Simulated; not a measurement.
**BaH4Br2O2 — ¹³⁵Ba NMR of the central transition**

Cell: a computed structure from the Materials Project (it need not be an observed phase).

Space group C2/c (No. 15); a = 10.5792, b = 7.2684, c = 8.4920 Å, β = 113.62°.

```
site  Wyckoff  site symmetry       x       y       z
  Ba       4e              2  0.5000  0.6009  0.2500
  H3       8f              1  0.4101  0.1841  0.0453
  H7       8f              1  0.5714  0.1860  0.1280
  Br       8f              1  0.2840  0.9729  0.1511
   O       8f              1  0.4907  0.2608  0.0573
```

One atom of each set is listed; the run and its k-mesh use a cell of 18 atoms with edges of 6.42, 6.42, 8.49 Å.

Computed with an electronic-structure code: DFT, PBE, plane waves and PAW, with spin–orbit coupling, 420 eV cutoff, Γ-centred 4×4×3 k-points, Fermi–Dirac smearing 0.02 eV.

¹³⁵Ba has I = 3/2 and Q = 153.0 mb (Pyykkö 2018); at 28.2 T its Larmor frequency is ν₀ = 120.1 MHz (from the bare nuclear moment; shielding lowers the observed one by a per cent or two). Only the quadrupole interaction is simulated: positions count from each site's isotropic chemical shift, and shift anisotropy, dipolar and J coupling are left out.

Question: What does the ¹³⁵Ba spectrum (static powder) show for each site?

Answer: 

| site | first shell | C_Q (MHz) | η | P_Q (MHz) | δ_QIS (ppm) | breadth (kHz) |
| --- | --- | --- | --- | --- | --- | --- |
| Ba | 4 O at 2.83–2.94 Å, 6 Br at 3.42–3.57 Å | 30.1 | 0.65 | 32.2 | -1793 | 1563 |

δ_QIS = −(ν_Q²/30ν₀²)[I(I+1) − 3/4](1 + η²/3) × 10⁶ ppm with ν_Q = 3|C_Q|/[2I(2I−1)]; it falls as 1/B₀² in ppm, and the breadth as 1/B₀ in kHz.

Hardware: 1 thread of Arm Neoverse V1 (aarch64; 8 cores open to the job, memory cap 2.5 GiB, no GPU), a shared host with a load of 0.3 a core. Wall time 4.5 min, CPU time 4.5 min, peak memory 1.5 GiB.
